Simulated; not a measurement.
**YHSe: moving Se off its site**

YHSe, P-6m2, a = 3.841 Å, c = 3.916 Å (as given, not relaxed at this level: -5.6 GPa). The structure is a Materials Project entry; whether it is the stable form wasn't checked. The program: LDA, PAW, 420 eV, Γ-centred 9×9×8 mesh on 3 atoms, Gaussian smearing 0.05 eV; no spin polarisation.

```
Y H Se
1.0
     3.84093    0.00000    0.00000
    -1.92047    3.32634    0.00000
     0.00000    0.00000    3.91555
Y H Se
1 1 1
Cartesian
  0.0000 0.0000 0.0000
  0.0000 2.2176 0.0000
  1.9205 1.1088 1.9578
```

Atom 3 (Se) moves by x along the unit vector (0.000, 0.000, 1.000), with its periodic images; all else is held. y is the free energy of the cell over the start, F the force along the path summed over the moved atoms. Symmetry makes y even in x.

| x (Å) | y (meV) | F (eV/Å) |
| --- | --- | --- |
| -0.200 | ? | ? |
| -0.100 | 29.3 | 0.59 |
| 0.000 | 0.0 | 0.00 |
| 0.025 | 1.8 | -0.15 |
| 0.050 | 7.3 | -0.29 |
| 0.075 | 16.4 | -0.44 |
| 0.125 | 45.9 | -0.74 |
| 0.150 | 66.3 | -0.89 |
| 0.175 | 90.6 | -1.05 |

Fit y = c2 x² + c4 x⁴ to the energies of the other rows, give the force constant, and predict energy and force of the missing row.

Least squares on the rows shown. y = 2914 x² + 1444 x⁴. The force constant is 2 c2 = 5.83 eV/Å², for the cell as given, at -5.6 GPa (for all images moving together, not for a lone atom). The force −dy/dx at the missing row is 1.21 eV/Å (computed 1.21). At x = -0.200 the fit asked for gives 118.9 meV. The run gave 118.8 meV, so the fit is 0.1 meV too high, a small miss on the scale of the series.

Cost: 9 of the runs behind this (LDA single point; inputs of 3 atoms) needed 5.9 to 7.8 s of wall time each (median 7.5 s), on one thread (processor not recorded). The program was a development build.
